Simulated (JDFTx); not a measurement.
# InAs (P6_3mc) in JDFTx: single point with PBE

Aim: the single point of InAs with PBE.

All numbers are computed with JDFTx 1.7.0 (patched build); they aren't measurements. Logs are shortened: lines on timing, memory, paths and dates and some standing lists are left out, and cuts for length are marked. The log counts tension as positive stress, the text compression.

### 1 The crystal as given

It takes space group P6_3mc (No. 186, hexagonal). Conventional cell: a = 4.311 Å, b = 4.311 Å, c = 7.089 Å, α = 90.00°, β = 90.00°, γ = 120.00°. Around In (site symmetry 3m) lie 4 As at 2.64 to 2.65 Å. As (site symmetry 3m) has 4 In at 2.64 to 2.65 Å as nearest neighbours.

Measurements of this composition are mostly on another form, of space group No. 216.

### 2 Single point, PBE

Input file InAs.in:

```
lattice \
    4.3113997005    -2.1556998503     0.0000000000 \
    0.0000000000     3.7337816665     0.0000000000 \
    0.0000000000     0.0000000000     7.0887855800
latt-scale 1.889726124626 1.889726124626 1.889726124626
coords-type Lattice
ion In     0.3333333333     0.6666666667     0.0005881400 1
ion In     0.6666666667     0.3333333333     0.5005881400 1
ion As     0.3333333333     0.6666666667     0.3749118600 1
ion As     0.6666666667     0.3333333333     0.8749118600 1

ion-species pseudo/In.upf
ion-species pseudo/As.upf
elec-cutoff 42 336
elec-ex-corr gga-PBE
kpoint-folding 5 5 3
elec-smearing Fermi 0.0018374661
elec-n-bands 37
electronic-SCF nIterations 100 energyDiffThreshold 1e-09
electronic-minimize nIterations 30 energyDiffThreshold 1e-7
converge-empty-states yes
forces-output-coords Cartesian

dump-name run.$VAR
dump End Ecomponents EigStats BandEigs Kpoints Forces Stress State ElecDensity Dtot KEdensity
```

Potentials or basis: PseudoDojo-SR-PBE-0.5-standard.

Command:

```bash
$ jdftx -c 1 -i InAs.in -o InAs.out
```

The program printed:

```text
*************** JDFTx 1.7.0 (patched build) ***************

Input parsed successfully to the following command list (including defaults):
[... the input with its defaults ...]

---------- Setting up symmetries ----------

Found 24 point-group symmetries of the bravais lattice
Found 12 space-group symmetries with basis
Applied RMS atom displacement 4.70388e-10 bohrs to make symmetries exact.

---------- Initializing the Grid ----------
R =
[      8.14736     -4.07368            0  ]
[            0      7.05582            0  ]
[            0            0      13.3959  ]
unit cell volume = 770.08
G =
[   0.771192   0.445248         -0  ]
[          0   0.890496          0  ]
[          0         -0   0.469039  ]
Minimum fftbox size, Smin = [  68  68  112  ]
Chosen fftbox size, S = [  70  70  112  ]

---------- Initializing tighter grid for wavefunction operations ----------
R =
[      8.14736     -4.07368            0  ]
[            0      7.05582            0  ]
[            0            0      13.3959  ]
unit cell volume = 770.08
G =
[   0.771192   0.445248         -0  ]
[          0   0.890496          0  ]
[          0         -0   0.469039  ]
Minimum fftbox size, Smin = [  48  48  80  ]
Chosen fftbox size, S = [  48  48  80  ]

---------- Exchange Correlation functional ----------
Initalized PBE GGA exchange.
Initalized PBE GGA correlation.

---------- Setting up pseudopotentials ----------
Width of ionic core gaussian charges (only for fluid interactions / plotting) set to 0

Reading pseudopotential file 'pseudo/In.upf':
  'In' pseudopotential, 'PBE' functional
  Generated using ONCVPSP code by D. R. Hamann
  13 valence electrons, 3 orbitals, 6 projectors, 1001 radial grid points, with lMax = 2
    4D    l: 2   occupation: 10.0   eigenvalue: -0.684392
    5S    l: 0   occupation:  2.0   eigenvalue: -0.301765
    5P    l: 1   occupation:  1.0   eigenvalue: -0.092561
  Core radius for overlap checks: 2.17 bohrs.

Reading pseudopotential file 'pseudo/As.upf':
  'As' pseudopotential, 'PBE' functional
  Generated using ONCVPSP code by D. R. Hamann
  15 valence electrons, 3 orbitals, 6 projectors, 1001 radial grid points, with lMax = 2
    3D    l: 2   occupation: 10.0   eigenvalue: -1.493697
    4S    l: 0   occupation:  2.0   eigenvalue: -0.532653
    4P    l: 1   occupation:  3.0   eigenvalue: -0.190913
  Core radius for overlap checks: 1.74 bohrs.

Initialized 2 species with 4 total atoms.

Folded 1 k-points by 5x5x3 to 75 k-points.

---------- Setting up k-points, bands, fillings ----------
Adding inversion symmetry to k-mesh for non-inversion-symmetric unit cell.
Reduced to 10 k-points under symmetry.
Computing the number of bands and number of electrons
Calculating initial fillings.
nElectrons:  56.000000   nBands: 37   nStates: 10

----- Setting up reduced wavefunction bases (one per k-point) -----
average nbasis = 10013.720 , ideal nbasis = 10011.602

---------- Setting up ewald sum ----------
Optimum gaussian width for ewald sums = 2.902320 bohr.
Real space sum over 1089 unit cells with max indices [  5  5  4  ]
Reciprocal space sum over 2873 terms with max indices [  6  6  8  ]

---------- Allocating electronic variables ----------
Initializing wave functions:  linear combination of atomic orbitals
Note: number of bands (37) exceeds available atomic orbitals (36)
In pseudo-atom occupations:   s ( 2 )  p ( 1 )  d ( 10 )
As pseudo-atom occupations:   s ( 2 )  p ( 3 )  d ( 10 )
	FillingsUpdate:  mu: +0.306405181  nElectrons: 56.000000
LCAOMinimize: Iter:   0  F: -305.1543152327806752  |grad|_K:  2.378e-03  alpha:  1.000e+00
	FillingsUpdate:  mu: +0.286421037  nElectrons: 56.000000
LCAOMinimize: Iter:   1  F: -305.1741910691632143  |grad|_K:  4.174e-05  alpha:  4.982e-01  linmin: -1.219e-01  cgtest:  4.541e-01
LCAOMinimize: Encountered beta<0, resetting CG.
	FillingsUpdate:  mu: +0.286299149  nElectrons: 56.000000
LCAOMinimize: Iter:   2  F: -305.1742006213561353  |grad|_K:  1.155e-05  alpha:  8.002e-01  linmin: -6.387e-04  cgtest:  1.072e-02
	FillingsUpdate:  mu: +0.286402840  nElectrons: 56.000000
LCAOMinimize: Iter:   3  F: -305.1742011565492589  |grad|_K:  9.684e-07  alpha:  5.850e-01  linmin: -4.819e-05  cgtest: -3.576e-02
	FillingsUpdate:  mu: +0.286401060  nElectrons: 56.000000
LCAOMinimize: Iter:   4  F: -305.1742011618528636  |grad|_K:  1.329e-07  alpha:  8.278e-01  linmin:  8.084e-04  cgtest: -1.237e-02
LCAOMinimize: Converged (|Delta F|<1.000000e-06 for 2 iters).

-------- Electronic minimization -----------
Will mix electronic density at each iteration.
	FillingsUpdate:  mu: +0.286401060  nElectrons: 56.000000
	FillingsUpdate:  mu: +0.280397841  nElectrons: 56.000000
SCF: Cycle:  0   F: -305.244495438236129   dF: -7.029e-02   |Residual|: 5.647e-02   |deigs|: 5.595e-02
	FillingsUpdate:  mu: +0.280932624  nElectrons: 56.000000
SCF: Cycle:  1   F: -305.246045978768450   dF: -1.551e-03   |Residual|: 3.263e-02   |deigs|: 5.930e-03
	FillingsUpdate:  mu: +0.283248014  nElectrons: 56.000000
SCF: Cycle:  2   F: -305.246303564634786   dF: -2.576e-04   |Residual|: 6.165e-03   |deigs|: 3.642e-03
	FillingsUpdate:  mu: +0.284060832  nElectrons: 56.000000
SCF: Cycle:  3   F: -305.246344200694807   dF: -4.064e-05   |Residual|: 2.852e-03   |deigs|: 1.745e-03
	FillingsUpdate:  mu: +0.284550699  nElectrons: 56.000000
SCF: Cycle:  4   F: -305.246353691512979   dF: -9.491e-06   |Residual|: 1.214e-03   |deigs|: 6.809e-04
	FillingsUpdate:  mu: +0.284522823  nElectrons: 56.000000
SCF: Cycle:  5   F: -305.246356347729261   dF: -2.656e-06   |Residual|: 4.001e-04   |deigs|: 1.067e-04
	FillingsUpdate:  mu: +0.284607862  nElectrons: 56.000000
SCF: Cycle:  6   F: -305.246357632170316   dF: -1.284e-06   |Residual|: 1.503e-04   |deigs|: 1.052e-04
	FillingsUpdate:  mu: +0.284618949  nElectrons: 56.000000
SCF: Cycle:  7   F: -305.246358418809052   dF: -7.866e-07   |Residual|: 3.762e-05   |deigs|: 4.250e-05
	FillingsUpdate:  mu: +0.284617766  nElectrons: 56.000000
SCF: Cycle:  8   F: -305.246359183750030   dF: -7.649e-07   |Residual|: 3.761e-05   |deigs|: 5.221e-05
	FillingsUpdate:  mu: +0.284617200  nElectrons: 56.000000
SCF: Cycle:  9   F: -305.246359447802149   dF: -2.641e-07   |Residual|: 3.122e-05   |deigs|: 1.733e-05
	FillingsUpdate:  mu: +0.284617263  nElectrons: 56.000000
SCF: Cycle: 10   F: -305.246359626329763   dF: -1.785e-07   |Residual|: 2.751e-05   |deigs|: 2.482e-05
	FillingsUpdate:  mu: +0.284615852  nElectrons: 56.000000
SCF: Cycle: 11   F: -305.246359694743489   dF: -6.841e-08   |Residual|: 1.214e-05   |deigs|: 1.094e-05
	FillingsUpdate:  mu: +0.284616174  nElectrons: 56.000000
SCF: Cycle: 12   F: -305.246359752347587   dF: -5.760e-08   |Residual|: 7.583e-06   |deigs|: 2.100e-05
	FillingsUpdate:  mu: +0.284616277  nElectrons: 56.000000
SCF: Cycle: 13   F: -305.246359779071327   dF: -2.672e-08   |Residual|: 4.439e-06   |deigs|: 1.411e-05
	FillingsUpdate:  mu: +0.284616305  nElectrons: 56.000000
SCF: Cycle: 14   F: -305.246359790535223   dF: -1.146e-08   |Residual|: 3.319e-06   |deigs|: 6.640e-06
	FillingsUpdate:  mu: +0.284616380  nElectrons: 56.000000
SCF: Cycle: 15   F: -305.246359797828632   dF: -7.293e-09   |Residual|: 2.251e-06   |deigs|: 8.572e-06
	FillingsUpdate:  mu: +0.284616339  nElectrons: 56.000000
SCF: Cycle: 16   F: -305.246359800662276   dF: -2.834e-09   |Residual|: 1.269e-06   |deigs|: 6.730e-06
	FillingsUpdate:  mu: +0.284616388  nElectrons: 56.000000
SCF: Cycle: 17   F: -305.246359802592394   dF: -1.930e-09   |Residual|: 8.554e-07   |deigs|: 6.817e-06
	FillingsUpdate:  mu: +0.284616403  nElectrons: 56.000000
SCF: Cycle: 18   F: -305.246359803405426   dF: -8.130e-10   |Residual|: 1.135e-06   |deigs|: 5.168e-06
	FillingsUpdate:  mu: +0.284616420  nElectrons: 56.000000
SCF: Cycle: 19   F: -305.246359804214990   dF: -8.096e-10   |Residual|: 8.100e-07   |deigs|: 1.759e-05
SCF: Converged (|Delta E|<1.000000e-09 for 2 iters).

Setting wave functions to eigenvectors of Hamiltonian
Converging empty states (this may take a while):
EmptyStates: None of the convergence criteria satisfied.
|deigs|: 1.830e-04

# Stress tensor in Cartesian coordinates [Eh/a0^3]:
[ -7.48625e-05            0            0  ]
[            0 -7.48625e-05            0  ]
[            0            0 -6.83531e-05  ]

# Ionic positions in lattice coordinates:
ion In   0.333333333333333   0.666666666666667   0.000588140000000 1
ion In   0.666666666666667   0.333333333333333   0.500588140000000 1
ion As   0.333333333333333   0.666666666666667   0.374911860000000 1
ion As   0.666666666666667   0.333333333333333   0.874911860000000 1

# Forces in Cartesian coordinates:
force In   0.000000000000000   0.000000000000000   0.000451800073319 1
force In  -0.000000000000000  -0.000000000000000   0.000451800073319 1
force As   0.000000000000000  -0.000000000000000  -0.000456483982075 1
force As   0.000000000000000   0.000000000000000  -0.000456483982075 1

# Energy components:
   Eewald =     -183.2526081585684210
       EH =      106.2562033571684452
     Eloc =     -282.3600866751791045
      Enl =     -134.2157086880799000
      Exc =      -87.6274450913102356
 Exc_core =       39.8237048651134771
       KE =      236.1296685927602255
-------------------------------------
     Etot =     -305.2462717980955631
       TS =        0.0000880061194092
-------------------------------------
        F =     -305.2463598042149897

IonicMinimize: Iter:   0  F: -305.246359804214990  |grad|_K:  2.622e-04
IonicMinimize: None of the convergence criteria satisfied after 0 iterations.

#--- Lowdin population analysis ---
# oxidation-state In +0.270 +0.270
# oxidation-state As -0.239 -0.239

Dumping 'run.eigStats' ...
	eMin: -1.003482 at state 0 ( [ +0.000000 +0.000000 +0.000000 ] spin 0 )
	HOMO: +0.284186 at state 0 ( [ +0.000000 +0.000000 +0.000000 ] spin 0 )
	mu  : +0.284616
	LUMO: +0.308703 at state 0 ( [ +0.000000 +0.000000 +0.000000 ] spin 0 )
	eMax: +0.597593 at state 9 ( [ +0.200000 +0.400000 +0.333333 ] spin 0 )
	HOMO-LUMO gap: +0.024517
	Optical gap  : +0.024517 at state 0 ( [ +0.000000 +0.000000 +0.000000 ] spin 0 )
WARNING: the last solve of the electrons (or of bands or displaced states from it) ended unconverged.
Done!
[note: the HOMO, LUMO and gaps printed at the end count levels as full or empty at half filling, so they show a gap where a level is partly filled]
```

Run time: 6.5 min. Hardware: 1 thread of Arm Neoverse N1, shared host; peak memory 0.28 GiB.

Results:

* Free energy: -8306.1766 eV
* Pressure: 2.1 GPa
* Largest force: 0.023 eV/Å
* Band gap on the k mesh: none (metal or under the smearing width)
* Loewdin charges: In +0.27; As -0.24 e

Forces on the atoms (eV/Å):
```
In   0.000  0.000  0.023
In   0.000  0.000  0.023
As   0.000  0.000 -0.023
As   0.000  0.000 -0.023
```

Caveat: the k mesh is coarse; the empty levels aren't tightly converged; this crystal is a semiconductor, whose small gap the functional closes, so the metal is an error of the method.

### 3 For comparison

An earlier run on the cell as given: functional PBE; potentials or basis PseudoDojo-SR-PBE-0.5-standard; cutoff 1143 eV; density cutoff 9143 eV; k mesh 7 × 7 × 4; occupations fermi-dirac, width 0.05 eV; no spin polarisation.

- Pressure: 2.0 GPa
- Largest force: 0.009 eV/Å
- Band gap on the k mesh: none (metal or under the smearing width)
- Loewdin charges: In +0.27; As -0.24 e
